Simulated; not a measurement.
The system is Zr2CN.

```
Zr N C
1.0
     1.64498    0.94973    5.37262
    -1.64498    0.94973    5.37262
     0.00000   -1.89946    5.37262
Zr N C
2 1 1
Direct
  0.25093 0.25093 0.25093
  0.74907 0.74907 0.74907
  0.50000 0.50000 0.50000
  0.00000 0.00000 0.00000
```

The cell comes from a database or a generator and needn't be the stable form of this composition.

Base run:

| Item | Value |
| --- | --- |
| Program | unnamed code |
| Functional | r2SCAN |
| Potentials or basis | all-electron LAPW, scalar-relativistic |
| Cutoff | 252 eV (chosen from the basis error) |
| Basis error allowed | 0.002 eV/atom |
| k mesh | 9 × 9 × 9 |
| Occupations | fermi-dirac, width 0.05 eV |
| Spin | no spin polarisation |

Its results: pressure -0.2 GPa; largest force 0.011 eV/Å.

Question: After a change of settings the same cell gave: pressure -10.3 GPa; largest force 0.107 eV/Å. Which change was it?
A. functional from r2SCAN to PBEsol
B. functional from r2SCAN to PBEsol; potentials or basis from all-electron LAPW, scalar-relativistic to all-electron LAPW, inner shells corrected to Dirac's equation
C. functional from r2SCAN to LDA
D. functional from r2SCAN to PBEsol; potentials or basis from all-electron LAPW, scalar-relativistic to all-electron PAW datasets made for the crystal

Answer: C.

The runs don't all hold the same shells in valence.

Wall-clock times with 4 atoms in the input: LDA band structure, 28 s; PBEsol band structure (4 runs), 14 to 31 s each; r2SCAN band structure, 30 s. They ran on 2 threads of Arm Neoverse V2. Launch command: `dft run input.yaml --threads 2 --pin off --max-ram 8192MiB --backend cpu --events-out ev --progress --plain --runs-dir out`. This isn't a like-for-like benchmark. The hosts were shared with other jobs. The program was a development build.
